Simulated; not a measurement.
The system is Ta2O5.

```
Ta O
1.0
     3.84141    0.00000    0.00000
     0.00000    3.86272    0.00000
    -1.81894    0.00000    6.52896
Ta O
2 5
Direct
  0.35047 0.00000 0.20869
  0.64953 0.00000 0.79131
  0.50000 0.00000 0.50000
  0.81024 0.00000 0.12938
  0.18976 0.00000 0.87062
  0.33788 0.50000 0.20167
  0.66212 0.50000 0.79833
```

The cell comes from a database or a generator and needn't be the stable form of this composition.

Program: an electronic-structure code. Alike in all runs: task band structure; potentials or basis built-in PAW; cell as given; k mesh 7 × 7 × 4; smearing fermi-dirac 0.05 eV.

Q: Order these runs on this cell by their band gap on the k mesh, lowest first.
A. level PBEsol; spin SOC, no magnetisation; cutoff (eV) 420
B. level BLYP; spin off; cutoff (eV) 420
C. level LDA+U; spin off; U Ta d U = 8 eV; cutoff (eV) 420; hubbard projectors ortho-atomic (the default); double counting fll (the default)
D. level r2SCAN+U; spin off; U Ta d U = 6.2 eV; cutoff (eV) 500; hubbard projectors ortho-atomic (the default); double counting fll (the default)
E. level LDA+U; spin off; U Ta d U = 6.2 eV; cutoff (eV) 420; hubbard projectors ortho-atomic (the default); double counting fll (the default)

A: A (2.21 eV), B (2.37 eV), E (2.96 eV), C (3.27 eV), D (3.69 eV).

Caveats: the k mesh misses the band edges, so the gap on the mesh is wider than the one along the path; spin-orbit coupling is left out, which moves the levels of the heavy elements (some runs).

Not every run made on this cell is shown here.

Wall times with 7 atoms in the input: LDA+U band structure (2 runs), 7.8 to 12 s each; BLYP band structure, 12 s; r2SCAN+U band structure, 18 s; PBEsol band structure with spin-orbit coupling, 41 s. They ran on 4 threads of various Arm Neoverse and Intel Xeon processors. This isn't a like-for-like benchmark. The hosts were shared, and the program was a development build.
